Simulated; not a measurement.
**Gradients around a point defect in ZrO2 with La replacing Zr**

Defect: La replacing Zr, cell charge -1, 24 atoms; a supercell of ZrO2 (fluorite type, Fm-3m) built from a COD entry, with the ions relaxed around the defect (PBE).

Space group Fm-3m (No. 225); a = 10.1400 Å.

```
site  Wyckoff  site symmetry       x       y       z
  La       4a           m-3m  0.0000  0.0000  0.0000
 Zr2      24d           m.mm  0.2500  0.2500  0.0000
 Zr8       4b           m-3m  0.5000  0.5000  0.5000
  O9      32f            .3m  0.1331  0.1331  0.1331
 O12      32f            .3m  0.6228  0.3772  0.3772
```

One atom of each set is listed; the run and its k-mesh use a cell of 24 atoms with edges of 7.17, 7.17, 7.17 Å.

Method: Kohn–Sham DFT, PBE, plane waves and PAW, scalar-relativistic, 420 eV cutoff, Γ-centred 3×3×3 k-points, Fermi–Dirac smearing 0.01 eV, cell charge -1.

C_Q = eQV_zz/h, which is 24.18 MHz for Q = 1 b and V_zz = 10²¹ V/m²; η = (V_xx − V_yy)/V_zz.

Moments used: Q(139La) = 206.0 mb; Q(17O) = -25.58 mb; Q(91Zr) = -176.0 mb.

Task: List the sites by distance from the defect with their parameters.

Result: The run is not spin-polarised.

```csv
site,atoms alike,distance (Å),to the next image (Å),V_zz (10²¹ V/m²),η,C_Q (MHz)
La,1,0.00,7.17,0.00,–,0
O9,8,2.34,5.43,-1.63,0.00,1.01
Zr2,6,3.59,3.59,-3.42,0.78,14.6
O12,8,4.21,4.21,-1.57,0.00,0.970
Zr8,1,5.07,5.07,0.00,–,0
```

In the pure host every site is cubic and has no gradient, so all of these come from the defect and its images.

The impurity has 8 O at 2.34 Å.

The defect repeats with the cell of 24 atoms, so it feels its images. Zr2, O12 and Zr8 lie about as near to a second image as to the first, so V_zz and η there (zeros too) aren't those beside a lone defect. The relaxation keeps the site symmetry m-3m of the start, so the impurity can't leave its site; a start off the site could end lower. This high-symmetry form of ZrO2 is unstable when cold, to shifts of the oxygen columns, towards the tetragonal form. The symmetry of the cell holds that distortion back, wholly or in part, and it would change the field gradients, the more the larger the distortion. A uniform background compensates the cell's charge. Without spin–orbit coupling (the program notes it for La and Zr) the gradients can shift by some per cent, and by up to a factor of two, as the program warns. The cell keeps the host's lattice, and with the defect in it the PBE pressure is 15 GPa (in a charged cell this depends on the convention for the mean potential).

Cost: the run behind this (24 atoms in its input) took 46 s of wall time on one thread of Arm Neoverse V1. The command was `dft run input.yaml --threads 1 --pin off --max-ram 2560MiB --backend cpu --events-out ev --progress --plain --runs-dir out`. The machine was shared, so the time is rough. The program was a development build.
